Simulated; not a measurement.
A relaxation computed with an electronic-structure code, from input to last step.

```yaml
crystal:
  lattice:
    - [2.761584017, 0.0, 0.0]
    - [0.0, 3.8600934133, 0.0]
    - [0.0, 0.0, 8.2006320807]
  atoms:
    - { symbol: V, position: [0.0, 0.0, 0.0] }
    - { symbol: V, position: [0.5, 0.5, 0.5] }
    - { symbol: Pt, position: [0.5, 0.5, 0.8392157787] }
    - { symbol: Pt, position: [0.0, 0.0, 0.6607842213] }
    - { symbol: Pt, position: [0.0, 0.0, 0.3392157787] }
    - { symbol: Pt, position: [0.5, 0.5, 0.1607842213] }
basis:
  ecutwfc: 420
kpoints:
  mp_grid: { grid: [14, 10, 4] }
hamiltonian:
  xc: pbesol
scf:
  occupations: { method: gaussian, width: 0.1 }
output:
  forces: true
  stress: true
  eigenvalues: true
relax:
  adjacent_minimum: "off"
  f_tol: 0.008
  max_steps: 40
  cell: { stress_tol: 0.015, fix: [a, b, gamma] }
```

```bash
dft run input.yaml --threads 1 --pin off --max-ram 2560MiB --backend cpu --events-out ev --progress --plain --runs-dir out
```

Theory: DFT PBEsol, scalar-relativistic, plane waves, PAW.

Of 6 frames 5 are shown, positions in Å and forces in eV/Å; the SCF threshold varies from step to step. Steps run on the plane waves of an earlier cell, with a Pulay correction in the pressure. The basis is chosen afresh for the last frame, the zero of the energies, and at times for earlier ones too; energy and pressure can step there, also at an unchanged geometry. Where two frames share a geometry here, they differ by under 2 meV/atom and 0.3 GPa.

```xyz
6
Lattice="2.7616 0.0000 0.0000 0.0000 3.8601 0.0000 0.0000 0.0000 8.2006" Properties=species:S:1:pos:R:3:forces:R:3 pbc="T T T" step=1 free_energy_over_end_meV_per_atom=2.09 pressure_GPa=-6.95
V     0.0000    0.0000    0.0000    0.0000    0.0000    0.0000
V     1.3808    1.9300    4.1003    0.0000    0.0000    0.0000
Pt    1.3808    1.9300    6.8821    0.0000    0.0000   -0.3837
Pt    0.0000    0.0000    5.4188    0.0000    0.0000    0.3837
Pt    0.0000    0.0000    2.7818    0.0000    0.0000   -0.3837
Pt    1.3808    1.9300    1.3185    0.0000    0.0000    0.3837
6
Lattice="2.7616 0.0000 0.0000 0.0000 3.8601 0.0000 0.0000 0.0000 8.1753" Properties=species:S:1:pos:R:3:forces:R:3 pbc="T T T" step=2 free_energy_over_end_meV_per_atom=1.16 pressure_GPa=-6.36
V     0.0000    0.0000    0.0000    0.0000    0.0000    0.0000
V     1.3808    1.9300    4.0877    0.0000    0.0000    0.0000
Pt    1.3808    1.9300    6.8322    0.0000    0.0000    0.2917
Pt    0.0000    0.0000    5.4308    0.0000    0.0000   -0.2917
Pt    0.0000    0.0000    2.7446    0.0000    0.0000    0.2917
Pt    1.3808    1.9300    1.3431    0.0000    0.0000   -0.2917
6
Lattice="2.7616 0.0000 0.0000 0.0000 3.8601 0.0000 0.0000 0.0000 8.1723" Properties=species:S:1:pos:R:3:forces:R:3 pbc="T T T" step=3 free_energy_over_end_meV_per_atom=-0.02 pressure_GPa=-6.25
V     0.0000    0.0000    0.0000    0.0000    0.0000    0.0000
V     1.3808    1.9300    4.0862    0.0000    0.0000    0.0000
Pt    1.3808    1.9300    6.8413    0.0000    0.0000    0.0052
Pt    0.0000    0.0000    5.4172    0.0000    0.0000   -0.0052
Pt    0.0000    0.0000    2.7551    0.0000    0.0000    0.0052
Pt    1.3808    1.9300    1.3310    0.0000    0.0000   -0.0052
6
Lattice="2.7616 0.0000 0.0000 0.0000 3.8601 0.0000 0.0000 0.0000 8.1772" Properties=species:S:1:pos:R:3:forces:R:3 pbc="T T T" step=4 free_energy_over_end_meV_per_atom=-0.02 pressure_GPa=-6.40
V     0.0000    0.0000    0.0000    0.0000    0.0000    0.0000
V     1.3808    1.9300    4.0886    0.0000    0.0000    0.0000
Pt    1.3808    1.9300    6.8459    0.0000    0.0000   -0.0002
Pt    0.0000    0.0000    5.4199    0.0000    0.0000    0.0002
Pt    0.0000    0.0000    2.7573    0.0000    0.0000   -0.0002
Pt    1.3808    1.9300    1.3313    0.0000    0.0000    0.0002
6
Lattice="2.7616 0.0000 0.0000 0.0000 3.8601 0.0000 0.0000 0.0000 8.1755" Properties=species:S:1:pos:R:3:forces:R:3 pbc="T T T" step=6 free_energy_over_end_meV_per_atom=0.00 pressure_GPa=-6.34
V     0.0000    0.0000    0.0000    0.0000    0.0000    0.0000
V     1.3808    1.9300    4.0877    0.0000    0.0000    0.0000
Pt    1.3808    1.9300    6.8443    0.0000    0.0000   -0.0001
Pt    0.0000    0.0000    5.4189    0.0000    0.0000    0.0001
Pt    0.0000    0.0000    2.7566    0.0000    0.0000   -0.0001
Pt    1.3808    1.9300    1.3311    0.0000    0.0000    0.0001
```

It took 6.3 min on 1 thread of Arm Neoverse N1, on a shared host, peak memory 0.74 GiB.

Spin–orbit coupling is left out, which can shift energies with elements as heavy as these.